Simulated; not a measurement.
# Al2Cu: strain energy, fitted

Al2Cu, Fm-3m, a = 5.734 Å. The structure is a Materials Project entry; whether it is the stable form wasn't checked. The program: r2SCAN, PAW, 500 eV, Γ-centred 10×10×6 mesh on 6 atoms, Gaussian smearing 0.10 eV; no spin polarisation. Series: uniaxial strain along a, with b, c and atoms relaxed; x is the strain in per cent. The axes a, b, c are those of the computed cell (4.055, 4.055, 5.734 Å), along [1 1 0], [-1 1 0], [0 0 1] of the cell named above. y is the free energy over the unstrained cell, V0 = 15.712 Å³/atom.

```
x (%) y (meV/atom)
 -6.0             ?
 -4.0         14.92
 -2.0          4.48
  0.0          0.00
  2.0          2.51
  4.0         13.02
  6.0         29.99
```

Fit y = c2 x² + c3 x³ to the other rows, turn c2 into a modulus, and predict the missing energy.

Least squares on the rows shown. y = 0.88878 x² − 0.010381 x³. In eV per unit strain² c2 is 8.888; this is Young's modulus along the axis (E = ½ Y V0 ε²): 2 × 8.888 × 160.2 / (15.712) = 181 GPa. With a term in x⁴ added, the coefficient of x² becomes 0.8336, 6 % less, which shows how far this figure hangs on the form. At x = -6.0 the fit asked for gives 34.24 meV/atom. The run gave 27.39 meV/atom, so the fit is 6.85 meV/atom too high, 23 % of the span of the series, against an rms of 0.63 meV/atom on the fitted rows. The row lies outside the fitted range. With a term in x⁴ added, a fit to the same known rows predicts 36.93 meV/atom, further off still.

Cost: 7 runs of about 33 core-minutes in all, on Intel Xeon Processor @ 2.70GHz (shared hosts).